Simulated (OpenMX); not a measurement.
# TiPd (Pm-3m) in OpenMX: reference runs

Aim: a first look at TiPd with PBE, on the cell as given and on a disturbed one.

Everything below comes from runs of OpenMX 3.8.5. Logs are shortened: lines on timing, memory, paths and dates and some standing lists are left out, and cuts for length are marked.

### 1 The structure

Symmetry: Pm-3m, No. 221, cubic system. Conventional cell: a = 3.180 Å, b = 3.180 Å, c = 3.180 Å, α = 90.00°, β = 90.00°, γ = 90.00°. Pd (site symmetry m-3m) is surrounded by 8 Ti at 2.75 Å. Ti (site symmetry m-3m) is surrounded by 8 Pd at 2.75 Å.

### 2 Single point, PBE

TiPd.dat reads:

```
System.CurrrentDirectory             ./
System.Name                          TiPd
DATA.PATH                            ./DFT_DATA13
level.of.stdout                      1
level.of.fileout                     0
Species.Number                       2
<Definition.of.Atomic.Species
  Pd  Pd7.0-s3p2d2           Pd_PBE13
  Ti  Ti7.0-s3p2d2           Ti_PBE13
Definition.of.Atomic.Species>

Atoms.Number                         2
Atoms.SpeciesAndCoordinates.Unit     FRAC
<Atoms.SpeciesAndCoordinates
    1  Pd    0.0000000000    0.0000000000    0.0000000000   8.000  8.000
    2  Ti    0.5000000000    0.5000000000    0.5000000000   6.000  6.000
Atoms.SpeciesAndCoordinates>

Atoms.UnitVectors.Unit               Ang
<Atoms.UnitVectors
     3.1800000000    0.0000000000    0.0000000000
     0.0000000000    3.1800000000    0.0000000000
     0.0000000000    0.0000000000    3.1800000000
Atoms.UnitVectors>

scf.XcType                           GGA-PBE
scf.SpinPolarization                 off
scf.ElectronicTemperature            580.226
scf.energycutoff                     400.0
scf.maxIter                          100
scf.EigenvalueSolver                 band
scf.Kgrid                            9 9 9
scf.Mixing.Type                      rmm-diisk
scf.Init.Mixing.Weight               0.05
scf.Min.Mixing.Weight                0.001
scf.Max.Mixing.Weight                0.3
scf.Mixing.History                   25
scf.Mixing.StartPulay                8
scf.criterion                        1.0e-8
scf.stress.tensor                    on
MD.Type                              nomd
```

Potentials or basis: OpenMX 2013 PBE set, Pd7.0-s3p2d2, Ti7.0-s3p2d2, grid cutoff 400 Ry.

Command:

```console
openmx TiPd.dat -nt 1 > TiPd.std
```

TiPd.out:

```text
Required cutoff energy (Ryd) for 3D-grids = 400.0000
      Used cutoff energy (Ryd) for 3D-grids = 437.2883, 437.2883, 437.2883
  Num. of grids of a-, b-, and c-axes = 40, 40, 40

  Num.Grid1.    40
  Num.Grid2.    40
  Num.Grid3.    40

  Cell_Volume =    217.009060754030 (Bohr^3)
  GridVol     =      0.003390766574 (Bohr^3)
  Cell vectors (bohr) of the grid cell (gtv)
    gtv_a =  0.150233216092,  0.000000000000,  0.000000000000
    gtv_b =  0.000000000000,  0.150233216092,  0.000000000000
    gtv_c =  0.000000000000,  0.000000000000,  0.150233216092
    |gtv_a| =  0.150233216092
    |gtv_b| =  0.150233216092
    |gtv_c| =  0.150233216092

***********************************************************

***********************************************************
                  SCF history at MD= 1
***********************************************************

   SCF=   1  NormRD=  1.000000000000  Uele= -29.125206020331
   SCF=   2  NormRD=  1.388418304498  Uele= -29.270319382866
   SCF=   3  NormRD=  1.314354837333  Uele= -29.309016831023
   SCF=   4  NormRD=  0.755139912406  Uele= -29.665104314408
   SCF=   5  NormRD=  0.376522000003  Uele= -29.940597817242
   SCF=   6  NormRD=  0.192319802910  Uele= -30.096813343044
   SCF=   7  NormRD=  0.132007276905  Uele= -30.133348014023
   SCF=   8  NormRD=  0.097140345348  Uele= -30.153458467680
   SCF=   9  NormRD=  0.144168402019  Uele= -30.147631134970
   SCF=  10  NormRD=  0.010966089123  Uele= -30.155172983562
   SCF=  11  NormRD=  0.001213640761  Uele= -30.158208844156
   SCF=  12  NormRD=  0.000267176330  Uele= -30.158071344473
   SCF=  13  NormRD=  0.000030889902  Uele= -30.158121224170
   SCF=  14  NormRD=  0.000002197827  Uele= -30.158118151056
   SCF=  15  NormRD=  0.000001080812  Uele= -30.158117857359
   SCF=  16  NormRD=  0.000000301617  Uele= -30.158117737436
   SCF=  17  NormRD=  0.000000146141  Uele= -30.158117713595
   SCF=  18  NormRD=  0.000000008636  Uele= -30.158117692512
   SCF=  19  NormRD=  0.000000002381  Uele= -30.158117691562

***********************************************************
        Total energy (Hartree) at MD = 1
***********************************************************

  Uele.        -30.158117691562

  Ukin.         66.112308094800
  UH0.       -2331.965230749790
  UH1.           0.011865076483
  Una.         -68.693287766671
  Unl.          -2.061643743560
  Uxc0.        -11.842018964156
  Uxc1.        -11.842018964156
  Ucore.      2202.256979204712
  Uhub.          0.000000000000
  Ucs.           0.000000000000
  Uzs.           0.000000000000
  Uzo.           0.000000000000
  Uef.           0.000000000000
  UvdW           0.000000000000
  Utot.       -158.023047812338

  Note:

  Utot = Ukin+UH0+UH1+Una+Unl+Uxc0+Uxc1+Ucore+Uhub+Ucs+Uzs+Uzo+Uef+UvdW

  Uene:   band energy
  Ukin:   kinetic energy
  UH0:    electric part of screened Coulomb energy
  UH1:    difference electron-electron Coulomb energy
  Una:    neutral atom potential energy
  Unl:    non-local potential energy
  Uxc0:   exchange-correlation energy for alpha spin
  Uxc1:   exchange-correlation energy for beta spin
  Ucore:  core-core Coulomb energy
  Uhub:   LDA+U energy
  Ucs:    constraint energy for spin orientation
  Uzs:    Zeeman term for spin magnetic moment
  Uzo:    Zeeman term for orbital magnetic moment
  Uef:    electric energy by electric field
  UvdW:   semi-empirical vdW energy

  (see also PRB 72, 045121(2005) for the energy contributions)

  Chemical potential (Hartree)      -0.198936099642

***********************************************************
           Eigenvalues (Hartree) of SCF KS-eq.
***********************************************************

   Chemical Potential (Hatree) =  -0.19893609964219
   Number of States            =  28.00000000000004
   Eigenvalues
              Up-spin           Down-spin

   kloop=0
   k1=  -0.44444 k2=  -0.44445 k3=  -0.44444

    1   -2.31500215098855  -2.31500215098855
    2   -2.06818953908804  -2.06818953908804
    3   -2.06817127235034  -2.06817127235034
    4   -2.06817126435958  -2.06817126435958
    5   -1.44551500288074  -1.44551500288074
    6   -1.44551498932616  -1.44551498932616
    7   -1.44551165258240  -1.44551165258240
    8   -0.36167907657012  -0.36167907657012
    9   -0.35882304732851  -0.35882304732851
   10   -0.35882302235593  -0.35882302235593
   11   -0.28378710419705  -0.28378710419705
   12   -0.28378650136461  -0.28378650136461
   13   -0.26588092837857  -0.26588092837857
   14   -0.24593400761119  -0.24593400761119
   15   -0.24593356612509  -0.24593356612509
   16   -0.12106742839177  -0.12106742839177
   17   -0.12106723408502  -0.12106723408502
   18    0.03114662247683   0.03114662247683
   19    0.05260634331838   0.05260634331838
   20    0.08477233699099   0.08477233699099
   21    0.08477471592932   0.08477471592932
   [... 17 higher levels ...]

   kloop=1
   k1=  -0.44444 k2=  -0.44445 k3=  -0.33333

    1   -2.31511553968757  -2.31511553968757
    2   -2.06796209981771  -2.06796209981771
    3   -2.06793913677854  -2.06793913677854
    4   -2.06735841607934  -2.06735841607934
    5   -1.44546605854531  -1.44546605854531
    6   -1.44545466702113  -1.44545466702113
    7   -1.44415763743228  -1.44415763743228
    8   -0.36781055817276  -0.36781055817276
    9   -0.35585030829312  -0.35585030829312
   10   -0.35566424922715  -0.35566424922715
   11   -0.31697051047281  -0.31697051047281
   12   -0.28150630704363  -0.28150630704363
   13   -0.26083884163031  -0.26083884163031
   14   -0.23817887157230  -0.23817887157230
   15   -0.22838413171148  -0.22838413171148
   16   -0.13584505219676  -0.13584505219676
   17   -0.12167205405876  -0.12167205405876
   18   -0.00968374096858  -0.00968374096858
   19    0.02119713460081   0.02119713460081
   20    0.06256039661301   0.06256039661301
   21    0.10938777650569   0.10938777650569
   [... 17 higher levels ...]

   [... 362 further k-points ...]

   kloop=364
   k1=   0.00000 k2=  -0.00000 k3=   0.00000

    1   -2.31652781116885  -2.31652781116885
    2   -2.06402145339359  -2.06402145339359
    3   -2.06402143960123  -2.06402143960123
    4   -2.06402143903060  -2.06402143903060
    5   -1.43993369870694  -1.43993369870694
    6   -1.43993369318736  -1.43993369318736
    7   -1.43993368047013  -1.43993368047013
    8   -0.46482692942768  -0.46482692942768
    9   -0.38761249413892  -0.38761249413892
   10   -0.38761248020183  -0.38761248020183
   11   -0.31179294400624  -0.31179294400624
   12   -0.31179294321750  -0.31179294321750
   13   -0.31179293220513  -0.31179293220513
   14   -0.18516494032201  -0.18516494032201
   15   -0.18516493012600  -0.18516493012600
   16   -0.12565315187422  -0.12565315187422
   17   -0.12565314711172  -0.12565314711172
   18   -0.12565313773452  -0.12565313773452
   19    0.12107870394947   0.12107870394947
   20    0.12107871455304   0.12107871455304
   21    0.12107871607255   0.12107871607255
   [... 17 higher levels ...]

***********************************************************
                   Mulliken populations
***********************************************************

  Total spin moment (muB)   0.000000000

                    Up spin      Down spin     Sum           Diff
      1   Pd      8.159962442  8.159962442  16.319924884   0.000000000
      2   Ti      5.840037558  5.840037558  11.680075116   0.000000000

 Sum of MulP: up   =    14.00000 down          =    14.00000
              total=    28.00000 ideal(neutral)=    28.00000

  Decomposed Mulliken populations

    1   Pd          Up spin      Down spin     Sum           Diff
            multiple
  s           0    0.450753819  0.450753819   0.901507638   0.000000000
   sum over m      0.450753819  0.450753819   0.901507638   0.000000000
  s           1    0.014973964  0.014973964   0.029947929   0.000000000
   sum over m      0.014973964  0.014973964   0.029947929   0.000000000
  s           2    0.010198769  0.010198769   0.020397538   0.000000000
   sum over m      0.010198769  0.010198769   0.020397538   0.000000000
   sum over m+mul  0.475926553  0.475926553   0.951853106   0.000000000
  px          0    0.995808604  0.995808604   1.991617207   0.000000000
  py          0    0.995808594  0.995808594   1.991617188   0.000000000
  pz          0    0.995808592  0.995808592   1.991617183   0.000000000
   sum over m      2.987425789  2.987425789   5.974851578   0.000000000
  px          1    0.072368300  0.072368300   0.144736600   0.000000000
  py          1    0.072368668  0.072368668   0.144737337   0.000000000
  pz          1    0.072368628  0.072368628   0.144737256   0.000000000
   sum over m      0.217105597  0.217105597   0.434211193   0.000000000
   sum over m+mul  3.204531386  3.204531386   6.409062772   0.000000000
  d3z^2-r^2   0    0.911342796  0.911342796   1.822685593   0.000000000
  dx^2-y^2    0    0.911342832  0.911342832   1.822685664   0.000000000
  dxy         0    0.899942902  0.899942902   1.799885804   0.000000000
  dxz         0    0.899942887  0.899942887   1.799885774   0.000000000
  dyz         0    0.899942925  0.899942925   1.799885850   0.000000000
   sum over m      4.522514343  4.522514343   9.045028685   0.000000000
  d3z^2-r^2   1   -0.008797239 -0.008797239  -0.017594479   0.000000000
  dx^2-y^2    1   -0.008797249 -0.008797249  -0.017594499   0.000000000
  dxy         1   -0.008471759 -0.008471759  -0.016943518   0.000000000
  dxz         1   -0.008471753 -0.008471753  -0.016943506   0.000000000
  dyz         1   -0.008471839 -0.008471839  -0.016943677   0.000000000
   sum over m     -0.043009839 -0.043009839  -0.086019679   0.000000000
   sum over m+mul  4.479504503  4.479504503   8.959009007   0.000000000

    2   Ti          Up spin      Down spin     Sum           Diff
            multiple
  s           0    0.994102364  0.994102364   1.988204728   0.000000000
   sum over m      0.994102364  0.994102364   1.988204728   0.000000000
  s           1    0.302194529  0.302194529   0.604389057   0.000000000
   sum over m      0.302194529  0.302194529   0.604389057   0.000000000
  s           2    0.002571673  0.002571673   0.005143346   0.000000000
   sum over m      0.002571673  0.002571673   0.005143346   0.000000000
   sum over m+mul  1.298868566  1.298868566   2.597737132   0.000000000
  px          0    0.983801854  0.983801854   1.967603709   0.000000000
  py          0    0.983801909  0.983801909   1.967603819   0.000000000
  pz          0    0.983801902  0.983801902   1.967603804   0.000000000
   sum over m      2.951405666  2.951405666   5.902811332   0.000000000
  px          1    0.108394520  0.108394520   0.216789041   0.000000000
  py          1    0.108394727  0.108394727   0.216789453   0.000000000
  pz          1    0.108394727  0.108394727   0.216789453   0.000000000
   sum over m      0.325183974  0.325183974   0.650367947   0.000000000
   sum over m+mul  3.276589640  3.276589640   6.553179279   0.000000000
  d3z^2-r^2   0    0.220227771  0.220227771   0.440455542   0.000000000
  dx^2-y^2    0    0.220227703  0.220227703   0.440455406   0.000000000
  dxy         0    0.293162174  0.293162174   0.586324348   0.000000000
  dxz         0    0.293162110  0.293162110   0.586324220   0.000000000
  dyz         0    0.293162803  0.293162803   0.586325605   0.000000000
   sum over m      1.319942560  1.319942560   2.639885120   0.000000000
  d3z^2-r^2   1   -0.005163045 -0.005163045  -0.010326090   0.000000000
  dx^2-y^2    1   -0.005163010 -0.005163010  -0.010326021   0.000000000
  dxy         1   -0.015012345 -0.015012345  -0.030024691   0.000000000
  dxz         1   -0.015012347 -0.015012347  -0.030024695   0.000000000
  dyz         1   -0.015012459 -0.015012459  -0.030024919   0.000000000
   sum over m     -0.055363207 -0.055363207  -0.110726415   0.000000000
   sum over m+mul  1.264579353  1.264579353   2.529158705   0.000000000

***********************************************************
       xyz-coordinates (Ang) and forces (Hartree/Bohr)
***********************************************************

<coordinates.forces
  2
    1    Pd     0.00000   0.00000   0.00000  -0.000000000105 -0.000000000000  0.000000000000
    2    Ti     1.59000   1.59000   1.59000   0.000000000106  0.000000000000 -0.000000000000
coordinates.forces>

***********************************************************
       Fractional coordinates of the final structure
***********************************************************

     1     Pd     0.00000000000000   0.00000000000000   0.00000000000000
     2     Ti     0.50000000000000   0.50000000000000   0.50000000000000
```

Wall time 2.4 min (1 thread of Arm Neoverse V1, shared host); peak memory 0.78 GiB.

Results:

| Quantity | Value |
| --- | --- |
| Free energy | -4300.0589 eV |
| Pressure | -0.1 GPa |
| Band gap on the k mesh | none (metal or under the smearing width) |
| Mulliken charges | Pd -0.32; Ti +0.32 e |

Levels at points of the mesh, in eV from the Fermi level:
| k point | band 11 | band 12 | band 13 | band 14 | band 15 | band 16 | band 17 | band 18 |
| --- | --- | --- | --- | --- | --- | --- | --- | --- |
| (0.00, 0.00, 0.00) | -3.07 | -3.07 | -3.07 | 0.37 | 0.37 | 1.99 | 1.99 | 1.99 |

Caveat: Mulliken charges move with the basis; the basis of atomic orbitals isn't converged, which shifts pressures, moduli and gaps.

### 3 Single point, PBE (atoms moved at random, drawn with an rms of 0.05 Å)

TiPd.dat, as its differences from that of step 2:

```diff
@@ -14,4 +14,4 @@
 <Atoms.SpeciesAndCoordinates
-    1  Pd    0.0000000000    0.0000000000    0.0000000000   8.000  8.000
-    2  Ti    0.5000000000    0.5000000000    0.5000000000   6.000  6.000
+    1  Pd   -0.0124700000    0.0034690000    0.0022850000   8.000  8.000
+    2  Ti    0.5112770000    0.4998440000    0.5009190000   6.000  6.000
 Atoms.SpeciesAndCoordinates>
```

Potentials or basis: OpenMX 2013 PBE set, Pd7.0-s3p2d2, Ti7.0-s3p2d2, grid cutoff 400 Ry.

Command:

```console
openmx TiPd.dat -nt 1 > TiPd.std
```

Run time: 2.4 min. Hardware: 1 thread of Arm Neoverse V1, shared host; peak memory 0.77 GiB.

The run converged. Its results:

```
Free energy            : -4300.0477 eV
Pressure               : 0.2 GPa
Largest force          : 0.291 eV/Å
Band gap on the k mesh : none (metal or under the smearing width)
Mulliken charges       : Pd -0.32; Ti +0.32 e
```

Forces on the atoms (eV/Å):
```
Pd   0.284 -0.062 -0.012
Ti  -0.286  0.044  0.017
```

Levels at points of the mesh, in eV from the Fermi level:
| k point | band 10 | band 11 | band 12 | band 13 | band 14 | band 15 | band 16 | band 17 | band 18 | band 19 |
| --- | --- | --- | --- | --- | --- | --- | --- | --- | --- | --- |
| (0.00, 0.00, 0.00) | -5.13 | -3.09 | -3.07 | -3.07 | 0.35 | 0.38 | 1.99 | 1.99 | 2.01 | 8.71 |

Caveat: Mulliken charges move with the basis; the basis of atomic orbitals isn't converged, which shifts pressures, moduli and gaps.
